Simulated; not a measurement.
**GaIr: strain energy, fitted**

GaIr, Pm-3m, a = 3.020 Å. The structure is a COD entry; whether it is the stable form wasn't checked. The program: PBEsol, PAW, 420 eV, Γ-centred 18×18×18 mesh on 2 atoms, Gaussian smearing 0.10 eV; no spin polarisation. Series: uniaxial strain along a, with b, c and atoms relaxed; x is the strain in per cent. y is the free energy over the unstrained cell, V0 = 13.765 Å³/atom.

| x (%) | y (meV/atom) |
| --- | --- |
| -3.0 | ? |
| -2.0 | 3.44 |
| -1.0 | 0.80 |
| 0.0 | 0.00 |
| 1.0 | 0.35 |
| 2.0 | 0.60 |
| 3.0 | 0.84 |

Q: Fit y = c2 x² + c3 x³ to the other rows, turn c2 into a modulus, and predict the missing energy.

A: Least squares on the rows shown. y = 0.5406 x² − 0.1535 x³. In eV per unit strain² c2 is 5.406; this is Young's modulus along the axis (E = ½ Y V0 ε²): 2 × 5.406 × 160.2 / (13.765) = 126 GPa. With a term in x⁴ added, the coefficient of x² becomes 0.4371, 19 % less, which shows how far this figure hangs on the form. At x = -3.0 the fit asked for gives 9.01 meV/atom. The run gave 8.17 meV/atom, so the fit is 0.84 meV/atom too high, 10 % of the span of the series, against an rms of 0.17 meV/atom on the fitted rows. The row lies outside the fitted range. With a term in x⁴ added, a fit to the same known rows predicts 10.27 meV/atom, further off still.

Spin–orbit coupling is left out, which can shift energies with elements as heavy as these.

Wall-clock times with 2 atoms in the input, where recorded: PBEsol single point, 4.9 s on one thread of Arm Neoverse V2; PBEsol cell relaxation (6 runs), 71 to 93 s each on one thread of Arm Neoverse V1. Launch command: `dft run input.yaml --threads 1 --pin off --max-ram 2560MiB --backend cpu --events-out ev --progress --plain --runs-dir out`. This isn't a like-for-like benchmark. The hosts were shared, so the times are rough. The program was a development build.
